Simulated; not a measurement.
Before relaxation, N put at a hollow Cu-Cu-Cu site (CuO, C2/c (No. 15), (1 1 -1) face):

```xyz
13
Lattice="2.8941 0.0000 0.0000 -0.0110 5.8567 0.0000 0.0000 0.0000 25.2908" Properties=species:S:1:pos:R:3 pbc="T T T"
O     1.4296    3.2513    8.5000
Cu    2.8766    2.1447    9.1292
Cu    1.4240    5.0730    9.1292
O     1.4295    1.0380    9.7583
O     1.4179    4.6811   11.0162
Cu    2.8654    3.5613   11.5749
Cu    1.4243    0.6131   11.6765
O     1.4185    2.4471   12.1084
O     1.4206    0.3494   13.6584
Cu    2.8571    5.0072   14.1742
Cu    1.4154    2.1841   14.1222
O     1.4103    3.9146   14.6733
N     2.8643    1.1729   15.1333
```

These are results of DFT PBEsol, scalar-relativistic, plane waves, PAW, not measurements. Cutoff 420 eV; k points 10×5×1 on the computed 13-atom cell (Γ-centred); Gaussian smearing, width 0.10 eV; no spin polarisation. The cell repeats along c with a dipole correction in the vacuum.

Atoms 1, 2, 3, 4, 5 (counted from 1) are held. The cell is fixed. Force threshold 0.03 eV/Å.

Task: Where does it end?

Result: The energy falls by 0.727 eV in 7 steps, to:

```
CELL_PARAMETERS angstrom
2.89411 0.00000 0.00000
-0.01100 5.85667 0.00000
0.00000 0.00000 25.29080
ATOMIC_POSITIONS crystal
O 0.49608 0.55515 0.33609
Cu 0.99534 0.36620 0.36097
Cu 0.49534 0.86620 0.36097
O 0.49460 0.17724 0.38584
O 0.49297 0.79928 0.43558
Cu 0.99244 0.60641 0.45976
Cu 0.49233 0.11007 0.46029
O 0.49187 0.42007 0.48125
O 0.49017 0.03850 0.53121
Cu 0.98957 0.87523 0.56716
Cu 0.48999 0.35622 0.57175
O 0.48891 0.67844 0.58304
N 0.98952 0.20567 0.59603
```

The end is the local minimum or symmetric point that this start leads to. The slab is only 6.3 Å thick, so the energy isn't converged with thickness.

Spin polarisation was left out, and a magnetic state may lie lower.

Cost: 1 run of about 7.1 core-minutes, on Intel Xeon 6975P-C (Granite Rapids) (shared hosts).